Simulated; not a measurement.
**TaRu: further runs on the relaxed cell**

One table from this session's results is given with a row withheld; the runs are named, their logs left out.

Computed with an electronic-structure code (DFT r2SCAN, scalar-relativistic, plane waves, PAW, unless a step's input says otherwise).

1 further run of the same task is left out (set aside as unsound or not needed).

**The system as given**

The structure is cubic, space group Pm-3m (No. 221). The conventional cell has a = 3.155 Å, b = 3.155 Å, c = 3.155 Å, α = 90.00°, β = 90.00°, γ = 90.00°. Around Ta (site symmetry m-3m) lie 8 Ru at 2.73 Å. Ru (site symmetry m-3m) is surrounded by 8 Ta at 2.73 Å.

Coordinates:

```
CELL_PARAMETERS angstrom
3.15486 0.00000 0.00000
0.00000 3.15486 0.00000
0.00000 0.00000 3.15486
ATOMIC_POSITIONS crystal
Ta 0.50000 0.50000 0.50000
Ru 0.00000 0.00000 0.00000
```

It is the result of an earlier relaxation at this level (volume 15.70 Å³/atom; gap on the mesh: none (metal)).

The first run:

The input, input.yaml:

```yaml
crystal:
  lattice:
    - [3.1548630375, 0.0, 0.0]
    - [0.0, 3.1548630375, 0.0]
    - [0.0, 0.0, 3.1548630375]
  atoms:
    - { symbol: Ta, position: [0.5, 0.5, 0.5] }
    - { symbol: Ru, position: [0.0, 0.0, 0.0] }
basis:
  ecutwfc: 500
kpoints:
  mp_grid: { grid: [14, 14, 14] }
  band_path:
    path:
      - [[0.0, 0.0, 0.0], [0.0, 0.5, 0.0], [0.5, 0.5, 0.0], [0.0, 0.0, 0.0], [0.5, 0.5, 0.5], [0.0, 0.5, 0.0]]
      - [[0.5, 0.5, 0.5], [0.5, 0.5, 0.0]]
    npoints: 14
hamiltonian:
  xc: r2scan
scf:
  occupations: { method: gaussian, width: 0.1 }
  n_extra_bands: 6
output:
  forces: true
  stress: true
  eigenvalues: true
  populations: true
  dos: { projected: true, de: 0.02, nscf_kmesh: { grid: [21, 21, 21] } }
  bader: true
  write_density: true
  write_potential: true
  elf: true
  volumetric_format: npy
```

On the command line:

```sh
dft run input.yaml --threads 1 --pin off --max-ram 2560MiB --backend cpu --events-out ev --progress --plain --runs-dir out
```

Among the steps run: Electronic structure at the relaxed geometry; The cell as listed, for comparison; Point at V/V0 = 0.97; Point at V/V0 = 1.03; The cell scaled to 0.94 of its volume; The cell scaled to 1.06 of its volume; Point at V/V0 = 0.91; The cell scaled to 1.10 of its volume; The cell scaled to 0.88 of its volume.

One of the session's tables, all rows but one given; the rest of the session is left out.

It belongs to the step «Equation of state». 

```
volume (Å³/atom)  energy above the lowest point (meV/atom)  pressure (GPa)
          13.816                                     233.7           44.52
          14.287                                     123.9           30.68
          14.758                                      51.9           18.79
          15.229                                      12.2            8.64
          15.700                                       0.0           -0.02
          16.171                                      11.3           -7.44
          16.642                                         ?               ?
          17.270                                     111.4          -20.82
```

Estimate the missing values for volume (Å³/atom) = 16.642.

Worked estimate for «energy above the lowest point (meV/atom)». A straight line through the neighbours (16.171, 11.3) and (17.270, 111.4) gives 11.3 + (111.4 − 11.3) × (16.642 − 16.171) / (17.270 − 16.171) = 54.2; a parabola fitted to 3 rows on both sides gives 41.6.

As computed: energy above the lowest point (meV/atom): 42.9; pressure (GPa): -13.78. In «energy above the lowest point (meV/atom)» the line misses by +11.3 and the parabola by -1.3.

Wall time of the runs with 2 atoms in the input, where recorded: r2SCAN single point (9 runs), 7.3 to 38 s each; r2SCAN cell relaxation, 45 s. They ran on one thread of Arm Neoverse V2 or Intel Xeon Platinum 8259CL (Skylake/Cascade Lake). This isn't a like-for-like benchmark. The hosts were shared with other jobs. The program was a development build.
